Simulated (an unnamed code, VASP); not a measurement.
# Cross-check of LiFeAs between VASP and the unnamed code, part 2 of 3

Aim: how closely do two programs agree when they are given the same cell, functional and k mesh? The structure shown comes from an earlier run, which isn't shown and may have moved the atoms alone.

VASP 6.6.1 and the unnamed code.

So far: Set-up; the unnamed code: elastic constants, PBEsol.

## 3. VASP: elastic constants, PBEsol

Level of this step: PBEsol, spin-polarised from a ferromagnetic start; plane waves and PAW (Li_sv, Fe, As) (VASP).

The same cell, functional, mesh and smearing now go to VASP, with its own data sets.

Lines of VASP's logs that name or quote its potential files are left out.

INCAR

```
SYSTEM = LiFeAs
PREC = Accurate
ENCUT = 750
EDIFF = 1E-08
NELM = 200
ISMEAR = 1
SIGMA = 0.25
LREAL = .FALSE.
ALGO = Normal
GGA = PS
NBANDS = 26
ISPIN = 2
MAGMOM = -0.01 -0.01 0.38 0.38 -0.02 -0.02
LASPH = .TRUE.
LMAXMIX = 4
LORBIT = 11
LWAVE = .FALSE.
LCHARG = .FALSE.
ISIF = 3
IBRION = 6
NFREE = 2
POTIM = 0.015
NSW = 1
GGA_COMPAT = .FALSE.
KPAR = 2
```

POSCAR

```
LiFeAs
1.0
    3.7249838572      0.0000000000      0.0000000000
    0.0000000000      3.7249838572      0.0000000000
    0.0000000000      0.0000000000      6.0623242296
Li Fe As
2 2 2
Direct
    0.5000000000      0.0000000000      0.6652162339
    0.0000000000      0.5000000000      0.3347837661
    0.0000000000      0.0000000000      0.0000000000
    0.5000000000      0.5000000000      0.0000000000
    0.5000000000      0.0000000000      0.2249043917
    0.0000000000      0.5000000000      0.7750956083
```

KPOINTS

```
Automatic mesh
0
Gamma
6 6 4
0 0 0
```

The projector-augmented-wave data sets are Li_sv, Fe and As (PBE family, release 64).

Run with:

```console
$ mpirun -np 2 vasp_std
```

The log of the run:

```text
[banner, memory and clock lines left out]
running    2 mpi-ranks, on    1 nodes
 distrk:  each k-point on    1 cores,    2 groups
 distr:  one band on    1 cores,    1 groups

 POSCAR found type information on POSCAR LiFeAs
 POSCAR found :  3 types and       6 ions
|                                                                             |
|               ----> ADVICE to this user running VASP <----                  |
|                                                                             |
|     You enforced a specific xc type in the INCAR file but a different       |
|     [... a line on the potential file left out ...]
|     I HOPE YOU KNOW WHAT YOU ARE DOING!                                     |
|                                                                             |

 LDA part: xc-table for (Slater+PW92), standard interpolation
 POSCAR, INCAR and KPOINTS ok, starting setup
 FFT: planning ... GRIDC
 FFT: planning ... GRID_SOFT
 FFT: planning ... GRID
 WAVECAR not read
 entering main loop
       N       E                     dE             d eps       ncg     rms          rms(c)
DAV:   1     0.258466353264E+03    0.25847E+03   -0.16324E+04  3120   0.167E+03
DAV:   2    -0.116524889866E+02   -0.27012E+03   -0.25220E+03  3122   0.371E+02
DAV:   3    -0.364375003238E+02   -0.24785E+02   -0.23663E+02  4760   0.108E+02
DAV:   4    -0.381121688979E+02   -0.16747E+01   -0.16432E+01  5270   0.251E+01
DAV:   5    -0.382437913698E+02   -0.13162E+00   -0.13155E+00  4732   0.479E+00    0.198E+01
DAV:   6    -0.444162551925E+02   -0.61725E+01   -0.50245E+01  4364   0.100E+02    0.277E+01
DAV:   7    -0.348638962379E+02    0.95524E+01   -0.21736E+01  4012   0.837E+01    0.409E+00
DAV:   8    -0.349309504721E+02   -0.67054E-01   -0.22676E+00  3788   0.764E+00    0.232E+00
DAV:   9    -0.348708689978E+02    0.60081E-01   -0.25411E-01  5270   0.560E+00    0.763E-01
DAV:  10    -0.348711733772E+02   -0.30438E-03   -0.17425E-02  4478   0.971E-01    0.295E-01
DAV:  11    -0.348718426763E+02   -0.66930E-03   -0.15536E-03  4920   0.301E-01    0.235E-01
DAV:  12    -0.348720847634E+02   -0.24209E-03   -0.55542E-04  4818   0.281E-01    0.629E-02
DAV:  13    -0.348721010903E+02   -0.16327E-04   -0.13729E-04  4514   0.131E-01    0.334E-02
DAV:  14    -0.348721050361E+02   -0.39459E-05   -0.14162E-05  4910   0.300E-02    0.205E-02
DAV:  15    -0.348721020193E+02    0.30169E-05   -0.77724E-06  4762   0.294E-02    0.399E-03
DAV:  16    -0.348721023396E+02   -0.32033E-06   -0.12662E-06  4440   0.753E-03    0.128E-03
DAV:  17    -0.348721024473E+02   -0.10770E-06   -0.65492E-08  3924   0.171E-03    0.824E-04
DAV:  18    -0.348721024594E+02   -0.12119E-07   -0.56297E-09  1998   0.854E-04    0.341E-04
DAV:  19    -0.348721024627E+02   -0.32580E-08   -0.34057E-09  1808   0.494E-04
   1 F= -.34872102E+02 E0= -.34877053E+02  d E =0.148512E-01  mag=     0.6725
[... from here on, the cycles between the ionic steps are left out ...]
   2 F= -.34862586E+02 E0= -.34867511E+02  d E =0.147732E-01  mag=     0.6729
  18 F= -.34870476E+02 E0= -.34875411E+02  d E =0.148070E-01  mag=     0.6717
  19 F= -.34870476E+02 E0= -.34875411E+02  d E =0.148072E-01  mag=     0.6717
  20 F= -.34870520E+02 E0= -.34875463E+02  d E =0.148294E-01  mag=     0.6721
  21 F= -.34870520E+02 E0= -.34875463E+02  d E =0.148294E-01  mag=     0.6721
  22 F= -.34870848E+02 E0= -.34875796E+02  d E =0.148433E-01  mag=     0.6725
  23 F= -.34870848E+02 E0= -.34875796E+02  d E =0.148433E-01  mag=     0.6725
  24 F= -.34871365E+02 E0= -.34876623E+02  d E =0.157753E-01  mag=     0.6789
 Finite differences progress:
  Degree of freedom:  12/ 12
  Displacement:        1/  2
  Total:              23/ 24
 bond charge predicted
       N       E                     dE             d eps       ncg     rms          rms(c)
DAV:   1    -0.348691482778E+02    0.22167E-02   -0.37023E-01  3160   0.252E+00    0.297E-01
DAV:   2    -0.348721001139E+02   -0.29518E-02   -0.24969E-02  4620   0.188E+00    0.448E-01
DAV:   3    -0.348699366775E+02    0.21634E-02   -0.46857E-03  4396   0.120E+00    0.109E-01
DAV:   4    -0.348698966105E+02    0.40067E-04   -0.40550E-04  3738   0.125E-01    0.402E-02
DAV:   5    -0.348698985686E+02   -0.19581E-05   -0.30309E-05  4614   0.478E-02    0.160E-02
DAV:   6    -0.348698984378E+02    0.13076E-06   -0.37824E-06  4438   0.187E-02    0.811E-03
DAV:   7    -0.348698986577E+02   -0.21988E-06   -0.52103E-07  4678   0.607E-03    0.222E-03
DAV:   8    -0.348698987535E+02   -0.95790E-07   -0.19112E-07  4562   0.449E-03    0.582E-04
DAV:   9    -0.348698987675E+02   -0.14053E-07   -0.15647E-08  2756   0.878E-04    0.316E-04
DAV:  10    -0.348698987634E+02    0.40725E-08   -0.23438E-09  1798   0.462E-04
  25 F= -.34869899E+02 E0= -.34874498E+02  d E =0.137968E-01  mag=     0.6651
 Finite differences progress:
  Degree of freedom:  12/ 12
  Displacement:        2/  2
  Total:              24/ 24
```

Hardware: 2 MPI ranks of Intel Xeon Platinum 8488C (Sapphire Rapids), shared host.

Parts of OUTCAR (step 3):

```text
ion  position               nearest neighbor table
   1  0.500  0.000  0.665-   5 2.67   6 2.72   6 2.72   6 2.72   6 2.72   3 2.75   3 2.75   4 2.75
                             4 2.75
   2  0.000  0.500  0.335-   6 2.67   5 2.72   5 2.72   5 2.72   5 2.72   3 2.75   4 2.75   4 2.75
                             3 2.75
   3  0.000  0.000  0.000-   5 2.31   6 2.31   6 2.31   5 2.31   4 2.63   4 2.63   4 2.63   4 2.63
                             1 2.75   2 2.75   2 2.75   1 2.75
   4  0.500  0.500  0.000-   5 2.31   6 2.31   5 2.31   6 2.31   3 2.63   3 2.63   3 2.63   3 2.63
                             2 2.75   1 2.75   2 2.75   1 2.75
   5  0.500  0.000  0.225-   3 2.31   4 2.31   4 2.31   3 2.31   1 2.67   2 2.72   2 2.72   2 2.72
                             2 2.72
   6  0.000  0.500  0.775-   3 2.31   4 2.31   3 2.31   4 2.31   2 2.67   1 2.72   1 2.72   1 2.72
                             1 2.72

  LATTYP: Found a simple tetragonal cell.
 ALAT       =     3.7249838572
 C/A-ratio  =     1.6274766447

 Subroutine GETGRP returns: Found 16 space group operations
 (whereof  8 operations were pure point group operations)

The static configuration has the point symmetry D_2d.
 The point group associated with its full space group is D_4h.

 Found     30 irreducible k-points:

   k-points           NKPTS =     30   k-points in BZ     NKDIM =     30   number of bands    NBANDS=     26

   dimension x,y,z NGX =    36 NGY =   36 NGZ =   54
   dimension x,y,z NGXF=    72 NGYF=   72 NGZF=  108

   ENCUT  =  750.0 eV  55.12 Ry    7.42 a.u.   8.32  8.32 13.54*2*pi/ulx,y,z

   NELECT =      32.0000    total number of electrons

 k-points in reciprocal lattice and weights: Automatic mesh
   0.00000000  0.00000000  0.00000000       0.007
   0.16666667  0.00000000  0.00000000       0.028
   0.33333333  0.00000000  0.00000000       0.028
   0.50000000  0.00000000  0.00000000       0.014
   0.16666667  0.16666667  0.00000000       0.028
   0.33333333  0.16666667  0.00000000       0.056
   0.50000000  0.16666667  0.00000000       0.028
   0.33333333  0.33333333  0.00000000       0.028
   0.50000000  0.33333333  0.00000000       0.028
[...]
0.50000000  0.33333333  0.50000000       0.028
   0.50000000  0.50000000  0.50000000       0.007

 average (electrostatic) potential at core
       1 -59.7770       2 -59.7743       3 -43.7536       4 -43.7536       5 -49.2414
       6 -49.2463

 E-fermi :   4.9618

 spin component 1
 k-point     1 :       0.0000    0.0000    0.0000
  band No.  band energies     occupation
    ...
     12       3.9166      1.00000
     13       4.0893      1.00000
     14       4.8136      0.91680
     15       4.8136      0.91680
     16       4.9201      0.63904
     17       5.7671     -0.00003
     18       6.7256     -0.00000
     19       8.1404     -0.00000
     20       8.1404     -0.00000
     21       8.4921     -0.00000
    ...

 k-point     2 :       0.1667    0.0000    0.0000
  band No.  band energies     occupation
    ...
     12       3.9742      1.00000
     13       4.0386      1.00000
     14       4.5232      1.01624
     15       4.6384      1.03479
     16       4.7374      1.01095
     17       5.8611     -0.00000
     18       6.7204     -0.00000
     19       6.7889     -0.00000
     20       8.1167     -0.00000
     21       9.2271     -0.00000
    ...

 k-point     3 :       0.3333    0.0000    0.0000
  band No.  band energies     occupation
    ...
     12       3.7739      1.00000
     13       4.0688      1.00000
     14       4.1365      1.00002
     15       4.2604      1.00027
     16       4.2981      1.00056
     17       5.7694     -0.00002
     18       5.9681     -0.00000
     19       6.3067     -0.00000
     20       7.8566     -0.00000
     21       9.5626     -0.00000
    ...

 k-point     4 :       0.5000    0.0000    0.0000
  band No.  band energies     occupation
    ...
     12       3.4742      1.00000
     13       3.7608      1.00000
     14       3.7789      1.00000
     15       4.1207      1.00001
[...]
0.000000  0.000000  0.000000    -0.000000   -0.000000    0.000000
      1.862492  1.862492  0.000000    -0.000000    0.000000    0.000000
      1.862492  0.000000  1.363443    -0.000000   -0.000000    0.089093
      0.000000  1.862492  4.698881    -0.000000    0.000000   -0.089093

   2 f  =   10.668714 THz    67.033509 2PiTHz  355.870001 cm-1    44.122237 meV
             X         Y         Z           dx          dy          dz
      1.862492  0.000000  4.032756     0.000000   -0.000000    0.613441
      0.000000  1.862492  2.029568     0.000000    0.000000    0.613441
      0.000000  0.000000  0.000000    -0.000000   -0.000000   -0.336363
      1.862492  1.862492  0.000000     0.000000    0.000000   -0.336363
      1.862492  0.000000  1.363443     0.000000   -0.000000    0.102715
      0.000000  1.862492  4.698881     0.000000   -0.000000    0.102715

   3 f  =   10.225326 THz    64.247619 2PiTHz  341.080167 cm-1    42.288532 meV
             X         Y         Z           dx          dy          dz
      1.862492  0.000000  4.032756    -0.291281    0.175342   -0.000000
      0.000000  1.862492  2.029568     0.291281   -0.175342    0.000000
      0.000000  0.000000  0.000000     0.461768    0.277971   -0.000000
      1.862492  1.862492  0.000000    -0.461768   -0.277971    0.000000
      1.862492  0.000000  1.363443    -0.262552    0.158049   -0.000000
      0.000000  1.862492  4.698881     0.262552   -0.158049    0.000000

   4 f  =   10.225326 THz    64.247619 2PiTHz  341.080167 cm-1    42.288532 meV
             X         Y         Z           dx          dy          dz
      1.862492  0.000000  4.032756    -0.175342   -0.291281   -0.000000
      0.000000  1.862492  2.029568     0.175342    0.291281   -0.000000
      0.000000  0.000000  0.000000     0.277971   -0.461768    0.000000
      1.862492  1.862492  0.000000    -0.277971    0.461768    0.000000
      1.862492  0.000000  1.363443    -0.158049   -0.262552   -0.000000
      0.000000  1.862492  4.698881     0.158049    0.262552   -0.000000

   5 f  =    9.236685 THz    58.035803 2PiTHz  308.102644 cm-1    38.199842 meV
             X         Y         Z           dx          dy          dz
      1.862492  0.000000  4.032756     0.000000   -0.000000   -0.313430
      0.000000  1.862492  2.029568     0.000000   -0.000000   -0.313430
      0.000000  0.000000  0.000000     0.000000   -0.000000   -0.429182
      1.862492  1.862492  0.000000     0.000000   -0.000000   -0.429182
      1.862492  0.000000  1.363443    -0.000000    0.000000    0.466438
      0.000000  1.862492  4.698881    -0.000000    0.000000    0.466438

   6 f  =    9.131437 THz    57.374508 2PiTHz  304.591937 cm-1    37.764570 meV
             X         Y         Z           dx          dy          dz
      1.862492  0.000000  4.032756     0.422456   -0.019796    0.000000
      0.000000  1.862492  2.029568     0.422456   -0.019796    0.000000
      0.000000  0.000000  0.000000     0.358010   -0.016777    0.000000
      1.862492  1.862492  0.000000     0.358010   -0.016777    0.000000
      1.862492  0.000000  1.363443    -0.438480    0.020547   -0.000000
      0.000000  1.862492  4.698881    -0.438480    0.020547   -0.000000

   7 f  =    9.131437 THz    57.374508 2PiTHz  304.591937 cm-1    37.764570 meV
             X         Y         Z           dx          dy          dz
      1.862492  0.000000  4.032756     0.019796    0.422456   -0.000000
      0.000000  1.862492  2.029568     0.019796    0.422456   -0.000000
      0.000000  0.000000  0.000000     0.016777    0.358010    0.000000
      1.862492  1.862492  0.000000     0.016777    0.358010   -0.000000
      1.862492  0.000000  1.363443    -0.020547   -0.438480    0.000000
      0.000000  1.862492  4.698881    -0.020547   -0.438480    0.000000

   8 f  =    8.530145 THz    53.596481 2PiTHz  284.535009 cm-1    35.277829 meV
             X         Y         Z           dx          dy          dz
      1.862492  0.000000  4.032756    -0.417679   -0.446556   -0.000000
      0.000000  1.862492  2.029568     0.417679    0.446556    0.000000
      0.000000  0.000000  0.000000    -0.238641    0.255139    0.000000
      1.862492  1.862492  0.000000     0.238641   -0.255139   -0.000000
      1.862492  0.000000  1.363443     0.043667    0.046686    0.000000
      0.000000  1.862492  4.698881    -0.043667   -0.046686    0.000000

   9 f  =    8.530145 THz    53.596481 2PiTHz  284.535009 cm-1    35.277829 meV
             X         Y         Z           dx          dy          dz
      1.862492  0.000000  4.032756     0.446556   -0.417679    0.000000
      0.000000  1.862492  2.029568    -0.446556    0.417679    0.000000
      0.000000  0.000000  0.000000     0.255139    0.238641   -0.000000
      1.862492  1.862492  0.000000    -0.255139   -0.238641    0.000000
      1.862492  0.000000  1.363443    -0.046686    0.043667   -0.000000
      0.000000  1.862492  4.698881     0.046686   -0.043667   -0.000000

  10 f  =    8.300153 THz    52.151400 2PiTHz  276.863308 cm-1    34.326660 meV
             X         Y         Z           dx          dy          dz
      1.862492  0.000000  4.032756    -0.152829   -0.521797   -0.000000
      0.000000  1.862492  2.029568    -0.152829   -0.521797   -0.000000
      0.000000  0.000000  0.000000     0.115526    0.394436    0.000000
      1.862492  1.862492  0.000000     0.115526    0.394436   -0.000000
      1.862492  0.000000  1.363443    -0.052919   -0.180679    0.000000
      0.000000  1.862492  4.698881    -0.052919   -0.180679    0.000000

  11 f  =    8.300153 THz    52.151400 2PiTHz  276.863308 cm-1    34.326660 meV
             X         Y         Z           dx          dy          dz
      1.862492  0.000000  4.032756    -0.521797    0.152829    0.000000
      0.000000  1.862492  2.029568    -0.521797    0.152829    0.000000
      0.000000  0.000000  0.000000     0.394436   -0.115526    0.000000
      1.862492  1.862492  0.000000     0.394436   -0.115526   -0.000000
      1.862492  0.000000  1.363443    -0.180679    0.052919    0.000000
      0.000000  1.862492  4.698881    -0.180679    0.052919   -0.000000

  12 f  =    8.123188 THz    51.039493 2PiTHz  270.960370 cm-1    33.594789 meV
             X         Y         Z           dx          dy          dz
      1.862492  0.000000  4.032756    -0.000000   -0.000000   -0.000000
      0.000000  1.862492  2.029568     0.000000   -0.000000   -0.000000
      0.000000  0.000000  0.000000    -0.000000    0.000000   -0.707107
      1.862492  1.862492  0.000000     0.000000    0.000000    0.707107
      1.862492  0.000000  1.363443    -0.000000   -0.000000    0.000000
      0.000000  1.862492  4.698881    -0.000000   -0.000000    0.000000

  13 f  =    6.675849 THz    41.945596 2PiTHz  222.682352 cm-1    27.609080 meV
             X         Y         Z           dx          dy          dz
      1.862492  0.000000  4.032756    -0.000000   -0.000000    0.089093
      0.000000  1.862492  2.029568     0.000000    0.000000   -0.089093
      0.000000  0.000000  0.000000    -0.000000   -0.000000   -0.000000
      1.862492  1.862492  0.000000    -0.000000    0.000000   -0.000000
      1.862492  0.000000  1.363443     0.000000    0.000000    0.701472
      0.000000  1.862492  4.698881    -0.000000   -0.000000   -0.701472
    [... 43 further lines ...]
      1.862492  0.000000  1.363443    -0.483103   -0.196163   -0.000000
      0.000000  1.862492  4.698881    -0.483103   -0.196163   -0.000000

 ELASTIC MODULI CONTR FROM IONIC RELAXATION (kBar)
 Direction    XX          YY          ZZ          XY          YZ          ZX
 --------------------------------------------------------------------------------
 XX        -563.3209   -248.1267   -437.8885      0.0000      0.0000     -0.0000
 YY        -248.1267   -563.3209   -437.8885      0.0000      0.0000      0.0000
 ZZ        -437.8885   -437.8885   -504.6920      0.0000      0.0000     -0.0000
 XY           0.0000      0.0000      0.0000      0.0000      0.0000      0.0000
 YZ           0.0000      0.0000      0.0000      0.0000   -583.1613     -0.0000
 ZX          -0.0000      0.0000     -0.0000      0.0000     -0.0000   -583.1613
 --------------------------------------------------------------------------------

 TOTAL ELASTIC MODULI (kBar)
 Direction    XX          YY          ZZ          XY          YZ          ZX
 --------------------------------------------------------------------------------
 XX        1666.4749    435.1667    361.8004      0.0000      0.0000     -0.0000
 YY         435.1667   1666.4749    361.8004      0.0000      0.0000      0.0000
 ZZ         361.8004    361.8004   1111.4302      0.0000      0.0000     -0.0000
 XY           0.0000      0.0000      0.0000    587.1983      0.0000      0.0000
 YZ           0.0000      0.0000      0.0000      0.0000    302.7396     -0.0000
 ZX          -0.0000      0.0000     -0.0000      0.0000     -0.0000    302.7394
 --------------------------------------------------------------------------------

 total charge
# of ion       s       p       d       tot
------------------------------------------
    1        2.022   0.067   0.000   2.089
    2        2.022   0.067   0.000   2.089
    3        0.441   0.563   6.534   7.537
    4        0.441   0.563   6.534   7.537
    5        1.204   1.622   0.084   2.911
    6        1.204   1.622   0.084   2.911
--------------------------------------------------
tot          7.335   4.503  13.236  25.074

 magnetization (x)
# of ion       s       p       d       tot
------------------------------------------
    1       -0.001  -0.001   0.000  -0.001
    2       -0.001  -0.001   0.000  -0.001
    3        0.001   0.001   0.373   0.376
    4        0.001   0.001   0.373   0.376
    5       -0.001  -0.026   0.001  -0.027
    6       -0.001  -0.026   0.001  -0.027
--------------------------------------------------
tot         -0.002  -0.052   0.748   0.695
```

CONTCAR:

```
LiFeAs
   1.00000000000000
     3.7249838571999998    0.0000000000000000    0.0000000000000000
     0.0000000000000000    3.7249838571999998    0.0000000000000000
     0.0000000000000000    0.0000000000000000    6.0623242295999997
  Li              Fe              As
     2     2     2
Direct
     0.5000000000000000    0.0000000000000000    0.6652162338999972
     0.0000000000000000    0.5000000000000000    0.3347837661000028
     0.0000000000000000    0.0000000000000000    0.0000000000000000
     0.5000000000000000    0.5000000000000000    0.0000000000000000
     0.5000000000000000    0.0000000000000000    0.2224300931584018
     0.0000000000000000    0.5000000000000000    0.7750956082999991
```

The magnetic state follows from one typed start and may not be the lowest.

Levels, forces or a CONTCAR printed for this step are those of its last displaced cell, not of the structure at rest.

[end of part 2 of 3]

[Lines on the potential files, build, host, timing and source positions are cut from VASP's logs without a mark.]

[Logs are printed without paths, hosts, clocks, repeated set-up lines and the standing remarks that a program may print on its own settings, such as how far it seeks lower states.]

[Hosts, paths, dates, database ids (printed as entryN), source tags and the programs' standing remarks are cut or masked in the printed files.]

[VASP runs that did not converge can be left out without a line of their own.]
